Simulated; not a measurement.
**LiHg: a single-point run**

Aim: a sound single-point run of LiHg. The structure is shown as the input types it.

Computed with an electronic-structure code (Kohn-Sham DFT, with the functional, basis and potentials that each input names (as first typed), unless a step's input says otherwise).

## Step 1: The system as given

It takes space group Pm-3m (No. 221, cubic). Conventional cell: a = 3.287 Å, b = 3.287 Å, c = 3.287 Å, α = 90.00°, β = 90.00°, γ = 90.00°. Around Li (site symmetry m-3m) lie 8 Hg at 2.85 Å. Hg (site symmetry m-3m) has 8 Li at 2.85 Å as nearest neighbours.

Coordinates:

```xyz
2
Lattice="3.2870 0.0000 0.0000 0.0000 3.2870 0.0000 0.0000 0.0000 3.2870" Properties=species:S:1:pos:R:3 pbc="T T T"
Li    0.0000    0.0000    0.0000
Hg    1.6435    1.6435    1.6435
```

## Step 2: The calculation

input.yaml

```yaml
crystal:
  lattice:
    - [3.287, 0.0, 0.0]
    - [0.0, 3.287, 0.0]
    - [0.0, 0.0, 3.287]
  atoms:
    - { symbol: Li, position: [0.0, 0.0, 0.0] }
    - { symbol: Hg, position: [0.5, 0.5, 0.5] }
kpoints:
  mp_grid: { grid: [12, 12, 12] }
scf:
  occupations: { method: fermi_dirac, width: 0.05 }
  max_iter: 60
hamiltonian:
  xc: pbe
  pseudopotentials:
    kind: all_electron
    lapw: { basis_error: 0.00025 }
    dirac_shells: { Hg: ["4p", "4d"] }
  hubbard: { sites: [{ species: Li, l: p, u_eff: 40.0 }] }
output:
  forces: true
  stress: true
  eigenvalues: true
```

On the command line:

```
> dft run input.yaml --threads 1 --pin off --max-ram 2048MiB --backend cpu --events-out ev --progress --plain --runs-dir out
```

**Question.** How will this run end, and is anything wrong with its input?

The program finished normally, with warnings (filled band counts differ across k points). It gives a pressure of 56 GPa, which is large; a structure far from rest gives such values too, whatever the setting.

In the input, hamiltonian.hubbard.sites is [{species: Li, l: p, u_eff: 40.0}]. The U is far outside the few eV that correlated shells need; it reshapes the shell's occupations.

Run again and compare: delete hamiltonian.hubbard.sites.

Of two timed runs behind this (inputs of 2 atoms), the shorter took 17 s of wall time and the longer 22 s, on one thread of Arm Neoverse V1. The hosts were shared, so the times are rough. The program was a development build.
